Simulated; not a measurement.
## HBr: generalised stacking fault

All numbers below come from DFT PBEsol, scalar-relativistic, plane waves, PAW. Settings: plane waves to 420 eV, k-mesh 6×6×3 (Γ-centred), Gaussian smearing 0.05 eV. No spin polarisation. Energies are free energies at this smearing, counted from the undisturbed cell; pressure is positive in compression.

Reference structure (relaxed at this level; it needn't be the usual structure):

```
CELL_PARAMETERS angstrom
-3.29802 2.65444 0.00000
-3.29802 -2.65444 0.00000
0.00000 0.00000 10.39214
ATOMIC_POSITIONS crystal
H 0.03964 0.96036 0.32348
H 0.03964 0.96036 0.82348
H 0.96036 0.03964 0.07348
H 0.96036 0.03964 0.57348
Br 0.23697 0.76303 0.92652
Br 0.23697 0.76303 0.42652
Br 0.76303 0.23697 0.17652
Br 0.76303 0.23697 0.67652
```

The cell holds molecules and no dispersion correction was added, so their binding is poorly described.

The cut lies on the cell's a–b face, a (0 0 -1) plane (indices in the standard cell, whose axes needn't be the Cartesian ones shown) of area 17.51 Å², between layers 1.53 Å apart. Vector c is tilted by f times 1·a + 0·b (length 4.234 Å) with the atoms' Cartesian places fixed: one unrelaxed fault a cell.

| f | γ (mJ/m²) |
| --- | --- |
| 0.0000 | 0 |
| 0.1000 | 43 |
| 0.2000 | 151 |
| 0.3000 | 259 |
| 0.4000 | 322 |
| 0.5000 | 332 |
| 0.6000 | 294 |
| 0.7000 | 219 |
| 0.8000 | 125 |
| 0.9000 | 38 |

Problem. Predict the gap on the mesh (eV) at each point.

Solution.
```csv
f,gap on the mesh (eV)
0.0000,4.78
0.1000,4.77
0.2000,4.71
0.3000,4.63
0.4000,4.50
0.5000,4.36
0.6000,4.18
0.7000,4.15
0.8000,4.32
0.9000,4.59
```

Cost: 10 runs of about 0.93 core-minutes in all, on AMD EPYC 9R45 (Zen 5) (shared hosts).